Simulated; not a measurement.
NaInSe$_{2}$: frozen-core PAW against all-electron methods

```
Na In Se
1.0
     1.99843    1.15379    6.95269
    -1.99843    1.15379    6.95269
     0.00000   -2.30759    6.95269
Na In Se
1 1 2
Direct
  0.50000 0.50000 0.50000
  0.00000 0.00000 0.00000
  0.74074 0.74074 0.74074
  0.25926 0.25926 0.25926
```

Atoms are numbered in the order listed.

The cell is the one relaxed in the Materials Project (mp-22473), not relaxed further here; entries there can be hypothetical.

Spin–orbit coupling is left out, though it moves levels of the heavy atoms by tenths of an eV or more.

Levels of theory: DFT, r2SCAN, PAW with the program's default frozen-core files, scalar-relativistic; DFT, r2SCAN, all-electron LAPW, scalar-relativistic.

For PAW: a Γ-centred 7×7×7 k mesh, Fermi–Dirac smearing of 0.03 eV, cutoff 500 eV, no spin polarisation; the PAW files were made with PBE, and the program remakes their frozen cores for this functional. LAPW targets a basis error of 0.5 meV/atom. The runs share mesh, smearing and spin set-up. Plane-wave (PAW) pressures include the program's estimate of the Pulay term.

Stress and pressure are positive in compression.

Levels count from the top of the valence band.

PAW results:

```csv
quantity,PAW
pressure (GPa),-0.01
"force on Se3, z (eV/Å)",-0.023
band gap (eV),1.488
highest filled level at T (eV),-0.071
lowest empty level at T (eV),2.979
highest filled level at F (eV),-0.246
lowest empty level at F (eV),1.488
highest filled level at Γ (eV),-0.160
lowest empty level at Γ (eV),1.698
```

Q: What does full-potential LAPW give for the same quantities?

A: 
```json
{"quantity": "pressure (GPa)", "LAPW": "-0.01"}
{"quantity": "force on Se3, z (eV/Å)", "LAPW": "-0.022"}
{"quantity": "band gap (eV)", "LAPW": "1.492"}
{"quantity": "highest filled level at T (eV)", "LAPW": "-0.071"}
{"quantity": "lowest empty level at T (eV)", "LAPW": "2.985"}
{"quantity": "highest filled level at F (eV)", "LAPW": "-0.246"}
{"quantity": "lowest empty level at F (eV)", "LAPW": "1.492"}
{"quantity": "highest filled level at Γ (eV)", "LAPW": "-0.160"}
{"quantity": "lowest empty level at Γ (eV)", "LAPW": "1.705"}
```

Timing: of two timed runs behind this (inputs of 4 atoms), the shorter took 66 s of wall time and the longer 1.7 min, on one thread (processor not recorded). Launch command: `dft run input.yaml --threads 1 --pin off --max-ram 4096MiB --backend cpu --events-out ev --progress --plain --runs-dir out`. The program was a development build.
